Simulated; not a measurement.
# MnAl12: do energies and stresses tell the same story?

Method: DFT PBE, scalar-relativistic, plane waves, PAW.

Settings: cutoff 420 eV, Γ-centred mesh 8×8×8 on the computed 13-atom cell, Gaussian smearing of 0.10 eV; no spin polarisation.

Relaxed cell: Im-3, a = 7.473 Å, b = 7.473 Å, c = 7.473 Å, α = 90.00°, β = 90.00°, γ = 90.00°, 13 atoms in the primitive cell. Whether it is the stable form of this composition wasn't checked.

Energies at zero smearing and pressures from the stress tensor, at volumes with shape and atoms relaxed:
```tsv
V (Å³/atom)	E − E(first) (meV/atom)	P (GPa)
14.124	0.00	15.41
14.606	-38.79	10.59
15.087	-64.22	6.48
15.569	-78.24	2.99
16.050	-82.58	0.01
16.532	-78.67	-2.51
17.014	-67.79	-4.63
17.656	-44.36	-6.93
```

Check P = −dE/dV between neighbouring volumes, and get the bulk modulus from the pressures alone.

With 1 eV/Å³ = 160.2 GPa:
| middle V (Å³/atom) | −ΔE/ΔV (GPa) | mean P (GPa) |
| --- | --- | --- |
| 14.365 | 12.908 | 13.002 |
| 14.847 | 8.459 | 8.537 |
| 15.328 | 4.666 | 4.735 |
| 15.810 | 1.442 | 1.498 |
| 16.291 | -1.301 | -1.248 |
| 16.773 | -3.618 | -3.567 |
| 17.335 | -5.847 | -5.778 |

The two differ by 0.09 GPa at most. The mean of two end pressures misses the average over a step by about ΔV² P″/12, up to 0.06 GPa here; with that taken off 0.03 GPa remains. The stress is the derivative of the free energy, not of the energy at zero smearing, and with free energies 0.01 GPa remains. Around V = 16.050 Å³/atom, the two neighbours give B = −V ΔP/ΔV = 16.050 × 5.49 / 0.963 = 91.5 GPa, against B0 = 90.7 GPa from the Birch–Murnaghan fit of the energies.

Spin polarisation was left out, and a magnetic state may lie lower.

A ferromagnetic start lost its moments in a first run, so spin was left out; other magnetic orders weren't tried.

Cost: 9 runs of about 17 core-minutes in all, on Intel Xeon Processor @ 2.70GHz (shared hosts).